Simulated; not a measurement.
# ScCuO2 (database structure): how the settings move a single-point run

Question: which choices in the input matter for ScCuO2 (database structure)?

Program: an electronic-structure code. Level of theory: reference: DFT r2SCAN+U, plane waves, PAW, scalar-relativistic, collinear spin. These are calculated values, not measurements.

1 further run of the same task is left out (it didn't finish).

## Step 1: The starting structure

The structure is hexagonal, space group P6_3/mmc (No. 194). The conventional cell has a = 3.242 Å, b = 3.242 Å, c = 11.497 Å, α = 90.00°, β = 90.00°, γ = 120.00°. Around Cu (site symmetry -6m2) lie 2 O at 1.85 Å. Sc (site symmetry -3m) has 6 O at 2.14 Å as nearest neighbours. O (site symmetry 3m) is surrounded by 1 Cu at 1.85 Å and 3 Sc at 2.14 Å.

As a file:

```xyz
8
Lattice="3.2418 0.0000 0.0000 -1.6209 2.8075 0.0000 0.0000 0.0000 11.4970" Properties=species:S:1:pos:R:3 pbc="T T T"
Cu   -0.0002    1.8717    2.8742
Cu    1.6207    0.9357    8.6227
Sc    0.0000    0.0000    0.0000
Sc    0.0000    0.0000    5.7485
O    -0.0002    1.8717    1.0284
O     1.6207    0.9357    6.7769
O    -0.0002    1.8717    4.7201
O     1.6209    0.9360   10.4686
```

## Step 2: Reference

Contents of input.yaml:

```yaml
crystal:
  lattice:
    - [3.2417729, 0.0, 0.0]
    - [-1.62088645, 2.80745355, 0.0]
    - [0.0, 0.0, 11.49698529]
  atoms:
    - { symbol: Cu, position: [0.3333, 0.6667, 0.25] }
    - { symbol: Cu, position: [0.6666, 0.3333, 0.75] }
    - { symbol: Sc, position: [0.0, 0.0, 0.0] }
    - { symbol: Sc, position: [0.0, 0.0, 0.5] }
    - { symbol: O, position: [0.3333, 0.6667, 0.08945] }
    - { symbol: O, position: [0.6666, 0.3333, 0.58945] }
    - { symbol: O, position: [0.3333, 0.6667, 0.41055] }
    - { symbol: O, position: [0.6667, 0.3334, 0.91055] }
kpoints:
  mp_grid: { grid: [6, 6, 2], shift: [0, 0, 0] }
magnetization:
  spin_polarized: true
scf:
  occupations: { method: gaussian, width: 0.0177 }
hamiltonian:
  pseudopotentials: { kind: paw }
  xc: r2scan
  hubbard:
    projectors: all-electron-ortho-atomic
    sites: [{ species: Cu, l: d, u: 5.96, j: 0.83 }]
basis:
  ecutwfc: 500
output:
  forces: true
  stress: true
  eigenvalues: true
```

Command:

```
> dft run input.yaml --threads 1 --pin off --max-ram 2560MiB --backend cpu --events-out ev --progress --plain --runs-dir out
```

What it wrote, shortened:

```text
Warning: RAYON_NUM_THREADS=1 ignored (pool sized by the plan → 1); use --threads N
Cu: projections on atomic orbitals take those of the free atom [Ne] 3s2 3p6 3d10 4s1, of charge +0.00 (hamiltonian.pseudopotentials.projection_atoms); the dataset's partial waves leave at most 2.0e-6 of an orbital's norm unspanned inside its sphere
Sc: projections on atomic orbitals take those of the free atom [Ne] 3s2 3p6 3d1 4s2, of charge +0.00 (hamiltonian.pseudopotentials.projection_atoms); the dataset's partial waves leave at most 3.7e-7 of an orbital's norm unspanned inside its sphere
O: projections on atomic orbitals take those of the free atom [He] 2s2 2p4, of charge +0.00 (hamiltonian.pseudopotentials.projection_atoms); the dataset's partial waves leave at most 1.9e-8 of an orbital's norm unspanned inside its sphere
band count auto-derived: 52 (N_el = 84.0; filled up to band 42; 51 by the electrons, moments and atoms)
[...]
Pseudopotentials: kind: paw
Pseudopotential: Cu, paw, valence charge 19, recommended cutoff 500 eV (meta_gga), Cu.paw
Pseudopotential: Sc, paw, valence charge 11, recommended cutoff 500 eV (meta_gga), Sc.paw
Pseudopotential: O, paw, valence charge 6, recommended cutoff 500 eV (meta_gga), O.paw
Functional definition: r2SCAN
[...]
Crystal: 8 atoms, lattice volume = 104.636 Å³
Basis set: ecut = 500 eV, 2603 PW (Γ), exchange–correlation on 96×96×360 points (64 copies of the dense FFT grid, shifted against one another)
[...]
SCF converged after 12 iterations
Magnetization: 0.0000 μB (42.0000 up, 42.0000 down)
Absolute magnetization: 0.0000 μB (∫|ρ↑−ρ↓|)
Spin contamination: 0.0000 ħ² per cell (⟨S²⟩ above its minimum at these occupations)
Per-site moments (μB) at R_I (Å): [(0.0, 0.7614094076776687), (0.0, 0.7614094076776687), (0.0, 0.8808528859481461), (0.0, 0.880853633244942), (0.0, 0.7614094076776687), (0.0, 0.7614094076776687), (0.0, 0.7614094076776688), (0.0, 0.761409419420258)]
Free energy (F): -19826.971078 eV
[...]
E sigma→0 (E₀):  -19826.971078 eV
Fermi energy:    9.753945 eV
[...]
--- DFT+U+J on-site energies (Liechtenstein; fll double counting; per corrected site; eV) ---
  site 0 (l=d): U=5.9600  J=0.8300  Tr N=9.7594  E_int=239.604004  E_dc=239.035886  E_U=0.568118
  site 1 (l=d): U=5.9600  J=0.8300  Tr N=9.7594  E_int=239.603660  E_dc=239.035526  E_U=0.568133
--- Forces (eV/Å), atoms counted from 1 ---
  atom   1  Cu     0.00002784    -0.00002196     0.00001711
  atom   2  Cu     0.00016006     0.00033675    -0.00001654
  atom   3  Sc    -0.00050748     0.00086786    -0.00001093
  atom   4  Sc    -0.00100681     0.00000291     0.00001063
  atom   5  O      0.00087719    -0.00008968    -0.37724034
  atom   6  O      0.00043803     0.00062681    -0.37721471
  atom   7  O      0.00049383    -0.00075375     0.37723062
  atom   8  O     -0.00048310    -0.00096864     0.37722395
[...]
--- Stress (GPa, compression-positive) ---
       -3.781717      -0.000480       0.002028
       -0.000480      -3.781993       0.003513
        0.002028       0.003513      -1.336273
  P = ⅓ Tr σ = -2.9667 GPa (-29.667 kbar)
--- Band table (eV; the first three rows and the last of 80) ---
[...]
Occupation matrices written to <dir>
```

It took 60 s on 1 thread of Intel Xeon Platinum 8488C (Sapphire Rapids), shared host; peak memory 1 GiB.

## Step 3: Variant: mixing.algorithm anderson, mixing.beta 0.5

Edit input.yaml of step 2 so:

```diff
@@ -20,2 +20,3 @@
   occupations: { method: gaussian, width: 0.0177 }
+  mixing: { algorithm: anderson, beta: 0.5 }
 hamiltonian:
```

Command:

```
> dft run input.yaml --threads 1 --pin off --max-ram 2560MiB --backend cpu --events-out ev --progress --plain --runs-dir out
```

What it wrote, shortened:

```text
Warning: RAYON_NUM_THREADS=1 ignored (pool sized by the plan → 1); use --threads N
Cu: projections on atomic orbitals take those of the free atom [Ne] 3s2 3p6 3d10 4s1, of charge +0.00 (hamiltonian.pseudopotentials.projection_atoms); the dataset's partial waves leave at most 2.0e-6 of an orbital's norm unspanned inside its sphere
Sc: projections on atomic orbitals take those of the free atom [Ne] 3s2 3p6 3d1 4s2, of charge +0.00 (hamiltonian.pseudopotentials.projection_atoms); the dataset's partial waves leave at most 3.7e-7 of an orbital's norm unspanned inside its sphere
O: projections on atomic orbitals take those of the free atom [He] 2s2 2p4, of charge +0.00 (hamiltonian.pseudopotentials.projection_atoms); the dataset's partial waves leave at most 1.9e-8 of an orbital's norm unspanned inside its sphere
band count auto-derived: 52 (N_el = 84.0; filled up to band 42; 51 by the electrons, moments and atoms)
[...]
  site 0 (l=d): U=5.9600  J=0.8300  Tr N=9.7594  E_int=239.603804  E_dc=239.035677  E_U=0.568127
  site 1 (l=d): U=5.9600  J=0.8300  Tr N=9.7594  E_int=239.604050  E_dc=239.035934  E_U=0.568116
--- Forces (eV/Å), atoms counted from 1 ---
  atom   1  Cu     0.00002784    -0.00002199    -0.00000020
  atom   2  Cu     0.00016016     0.00033680     0.00000040
  atom   3  Sc    -0.00050746     0.00086787     0.00000772
  atom   4  Sc    -0.00100683     0.00000292    -0.00000764
  atom   5  O      0.00087720    -0.00008970    -0.37723201
  atom   6  O      0.00043802     0.00062684    -0.37724441
  atom   7  O      0.00049380    -0.00075374     0.37723204
  atom   8  O     -0.00048315    -0.00096862     0.37724408
[...]
--- Stress (GPa, compression-positive) ---
       -3.781556      -0.000479       0.002028
       -0.000479      -3.781834       0.003512
        0.002028       0.003512      -1.335915
  P = ⅓ Tr σ = -2.9664 GPa (-29.664 kbar)
--- Band table (eV; the first three rows and the last of 80) ---
[...]
Occupation matrices written to <dir>
```

It took 45 s on 1 thread of Intel Xeon Platinum 8488C (Sapphire Rapids), shared host; peak memory 0.99 GiB.

The changed mixing doesn't alter the result here (within 0.5 meV/atom). Cost: 13 SCF cycles against 12.

## Step 4: Variant: xc_grid 3

Edit input.yaml of step 2 so:

```diff
@@ -28,2 +28,3 @@
   ecutwfc: 500
+  xc_grid: 3
 output:
```

Command:

```
> dft run input.yaml --threads 1 --pin off --max-ram 2560MiB --backend cpu --events-out ev --progress --plain --runs-dir out
```

What it wrote, shortened:

```text
Warning: RAYON_NUM_THREADS=1 ignored (pool sized by the plan → 1); use --threads N
Cu: projections on atomic orbitals take those of the free atom [Ne] 3s2 3p6 3d10 4s1, of charge +0.00 (hamiltonian.pseudopotentials.projection_atoms); the dataset's partial waves leave at most 2.0e-6 of an orbital's norm unspanned inside its sphere
Sc: projections on atomic orbitals take those of the free atom [Ne] 3s2 3p6 3d1 4s2, of charge +0.00 (hamiltonian.pseudopotentials.projection_atoms); the dataset's partial waves leave at most 3.7e-7 of an orbital's norm unspanned inside its sphere
O: projections on atomic orbitals take those of the free atom [He] 2s2 2p4, of charge +0.00 (hamiltonian.pseudopotentials.projection_atoms); the dataset's partial waves leave at most 1.9e-8 of an orbital's norm unspanned inside its sphere
band count auto-derived: 52 (N_el = 84.0; filled up to band 42; 51 by the electrons, moments and atoms)
[...]
  site 0 (l=d): U=5.9600  J=0.8300  Tr N=9.7594  E_int=239.603978  E_dc=239.035859  E_U=0.568119
  site 1 (l=d): U=5.9600  J=0.8300  Tr N=9.7594  E_int=239.603679  E_dc=239.035547  E_U=0.568132
--- Forces (eV/Å), atoms counted from 1 ---
  atom   1  Cu     0.00002784    -0.00002197     0.00001723
  atom   2  Cu     0.00016008     0.00033677    -0.00001672
  atom   3  Sc    -0.00050748     0.00086783    -0.00000928
  atom   4  Sc    -0.00100681     0.00000290     0.00000899
  atom   5  O      0.00087794    -0.00009013    -0.37721616
  atom   6  O      0.00043881     0.00062721    -0.37719276
  atom   7  O      0.00049459    -0.00075417     0.37720640
  atom   8  O     -0.00048308    -0.00096948     0.37720204
[...]
--- Stress (GPa, compression-positive) ---
       -3.782094      -0.000480       0.002028
       -0.000480      -3.782371       0.003513
        0.002028       0.003513      -1.336471
  P = ⅓ Tr σ = -2.9670 GPa (-29.670 kbar)
--- Band table (eV; the first three rows and the last of 80) ---
[...]
Occupation matrices written to <dir>
```

Wall time 38 s (1 thread of Intel Xeon Platinum 8488C (Sapphire Rapids), shared host); peak memory 0.9 GiB.

Changing the numerical grids leaves the energy as it was (0.0 meV/atom). Cost: 38 s against 60 s.

(Part 1 of 2 ends here.)
